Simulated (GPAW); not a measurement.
The system is BiO.

```xyz
2
Lattice="1.9999 1.1546 3.1223 -1.9999 1.1546 3.1223 0.0000 -2.3093 3.1223" Properties=species:S:1:pos:R:3 pbc="T T T"
Bi    0.0000    0.0000    0.0681
O     0.0000    0.0000    2.5078
```

The cell comes from a database or a generator and needn't be the stable form of this composition.

| Item | Value |
| --- | --- |
| Program | GPAW 26.7.0 |
| Task | relaxation of cell and atoms |
| Functional | PBEsol |
| Potentials or basis | PAW data sets generated in the run's folder for this functional |
| Cutoff | 800 eV |
| Basis | pw |
| k mesh | 6 × 6 × 6 |
| Occupations | fermi-dirac, width 0.05 eV |
| Spin | no spin polarisation |

At the start: pressure -3.1 GPa; volume 21.63 Å³/atom.

How do energy, volume and symmetry change on relaxing?

Over 7 steps the energy falls by 8.2 meV/atom and the volume is 20.85 Å³/atom (-3.6 %); space group R3m (No. 160, to 0.05 Å).

The path:
```csv
step,energy change (eV),largest force (eV/Å),pressure (GPa),volume (Å³)
1,0.0000,0.0670,-3.08,43.26
2,-0.0066,0.0611,-2.41,42.88
3,-0.0160,0.0341,0.16,41.57
4,-0.0160,0.0336,0.03,41.63
5,-0.0160,0.0301,-0.05,41.67
6,-0.0162,0.0169,-0.13,41.72
7,-0.0163,0.0064,-0.09,41.70
```

Final structure:
```
Bi O
1.0
     1.97647    1.14112    3.08178
    -1.97647    1.14112    3.08178
     0.00000   -2.28223    3.08178
Bi O
1 1
Direct
  0.00855 0.00855 0.00855
  0.26645 0.26645 0.26645
```

Caveat: the real-space grid changes only in steps as the cell moves; an odd number of electrons without spin polarisation forces a metal; a magnetic or distorted state may lie lower.

Cost: the PBEsol cell relaxation behind this (2 atoms in its input) took 2.3 min of wall time on one thread of Arm Neoverse V2. The host was shared with other jobs.
